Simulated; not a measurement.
Yb: the effect of functional

The system is Yb.

```xyz
1
Lattice="0.0000 2.7431 2.7431 2.7431 0.0000 2.7431 2.7431 2.7431 0.0000" Properties=species:S:1:pos:R:3 pbc="T T T"
Yb    0.0000    0.0000    0.0000
```

Alike in all runs:

| Item | Value |
| --- | --- |
| Program | unnamed code |
| Task | band structure |
| Potentials or basis | all-electron LAPW, scalar-relativistic |
| Cutoff | 171 eV (chosen from the basis error) |
| Basis error allowed | 0.001 eV/atom |
| k mesh | 8 × 8 × 8 |
| Occupations | fermi-dirac, width 0.05 eV |
| Spin | collinear spin, ferromagnetic start |
| Starting moments | [1.0] μB |

```tsv
functional	pressure (GPa)
PBEsol	-3.3
LDA	?
r2SCAN	-2.4
PBE	-2.1
```

**Question.** What does the run with functional LDA give?

**Answer.** Pressure -4.4 GPa.

Caveats: an open f shell can end in a state above the lowest; the starting moments weren't kept.

Cost: 4 timed runs behind this took 4.5 to 16 s of wall time each, on 2 threads of AMD EPYC 9R45 (Zen 5). Among them: PBEsol band structure, 4.5 s; r2SCAN band structure, 16 s. This isn't a like-for-like benchmark. The hosts were shared with other jobs. The program was a development build.
